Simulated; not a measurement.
NiO2 under changes of volume

One of the cells (10.443 Å³/atom); the others are scaled copies at fixed shape and fractional positions:

```
CELL_PARAMETERS angstrom
2.79878 0.00000 0.00000
-1.39939 2.42382 0.00000
0.00000 0.00000 4.61827
ATOMIC_POSITIONS crystal
Ni 0.00000 0.00000 0.50000
O 0.33333 0.66667 0.29396
O 0.66667 0.33333 0.70604
```

The cell comes from a database or a generator and needn't be the stable form of this composition.

```yaml
Program: an electronic-structure code
Functional: PBE
Potentials_or_basis: built-in PAW
Cutoff: "420 eV (not typed: the program's choice for these potentials)"
k_mesh: 11 × 11 × 6
Occupations: fermi-dirac, width 0.05 eV
Spin: collinear spin, ferromagnetic start
Starting_moments: "[1.0, 0.0, 0.0] μB"
```

```tsv
volume (Å³/atom)	energy over the lowest point (meV/atom)	pressure (GPa)	gap on the mesh (eV)	largest force (eV/Å)
9.816	38.23	16.8	1.03	0.856
10.025	19.76	11.6	1.01	0.532
10.234	7.68	7.0	0.98	0.233
10.443	1.29	2.9	0.96	0.042
10.652	0.00	-0.9	0.94	0.294
10.861	?	?	?	?
11.070	10.80	-7.2	0.90	0.742
```

Problem. What does the run at 10.861 Å³/atom give?

Solution. Energy over the lowest point 3.37 meV/atom; pressure -4.2 GPa; gap on the mesh 0.92 eV; largest force 0.528 eV/Å.

Worked out: A Birch-Murnaghan fit of order 3 (a polynomial in V^(-2/3)) to the other rows has its minimum at 10.60 Å³/atom with B0 = V·E''(V) = 183 GPa and B' = 4.4 at fixed shape and positions, which overstates the stiffness. It gives 3.34 meV/atom at 10.861 Å³/atom, against the run's 3.37, and -dE/dV = -4.2 GPa, against -4.2. A straight line through the other rows of the gap, of slope -1.09 eV per unit of ln V, gives 0.92 eV, against the run's 0.92.

Energies are extrapolated to zero smearing.

Caveats: odd divisions of the mesh miss points on the zone boundary, where band edges often lie, so the gap on the mesh can be too wide; the starting moments weren't kept.

A mesh can miss the band edges.

Cost: 7 timed runs behind this (PBE single point; inputs of 3 atoms) needed 6.5 to 9.2 s of wall time each (median 7.1 s), on one thread of Intel Xeon at 2.3 GHz. Launch command: `dft run input.yaml --threads 1 --pin off --max-ram 3584MiB --backend cpu --events-out ev --progress --plain --runs-dir out`. The hosts were shared, and the program was a development build.
